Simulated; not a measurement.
Crystal: Nb2AsC.

```
Nb As C
1.0
     3.35724    0.00000    0.00000
    -1.67862    2.90746    0.00000
     0.00000    0.00000   11.93196
Nb As C
4 2 2
Direct
  0.33333 0.66667 0.09467
  0.66667 0.33333 0.59467
  0.66667 0.33333 0.90533
  0.33333 0.66667 0.40533
  0.33333 0.66667 0.75000
  0.66667 0.33333 0.25000
  0.00000 0.00000 0.00000
  0.00000 0.00000 0.50000
```

The cell comes from a database or a generator and needn't be the stable form of this composition.

Base run:

| Quantity | Value |
| --- | --- |
| Program | unnamed code |
| Functional | LDA |
| Potentials or basis | built-in PAW |
| Cutoff | 420 eV (not typed: the program's choice for these potentials) |
| k mesh | 9 × 9 × 3 |
| Occupations | fermi-dirac, width 0.05 eV |
| Spin | no spin polarisation |

Its results: band gap on the k mesh none (metal or under the smearing width); pressure -11.5 GPa; largest force 0.428 eV/Å.

**Question.** The run is repeated on the same cell with these changes: functional from LDA to r2SCAN; cutoff from 420 eV (not typed: the program's choice for these potentials) to 500 eV (not typed: the program's choice for these potentials). What comes out?

**Answer.** Band gap on the k mesh none (metal or under the smearing width); pressure -2.9 GPa; largest force 0.261 eV/Å.

Caveats: the PAW data sets come from PBE, with cores solved anew for the run's functional, which leaves a small shift of forces and pressure.

Wall time of the runs with 8 atoms in the input: LDA band structure, 16 s; r2SCAN band structure, 30 s. They ran on 4 threads of Intel Xeon at 2.5 GHz (Skylake/Cascade Lake). Launch command: `dft run input.yaml --threads 4 --pin off --max-ram 11264MiB --backend cpu --events-out ev --progress --plain --runs-dir out`. Each time covers all that its run computed. The hosts were shared, and the program was a development build.
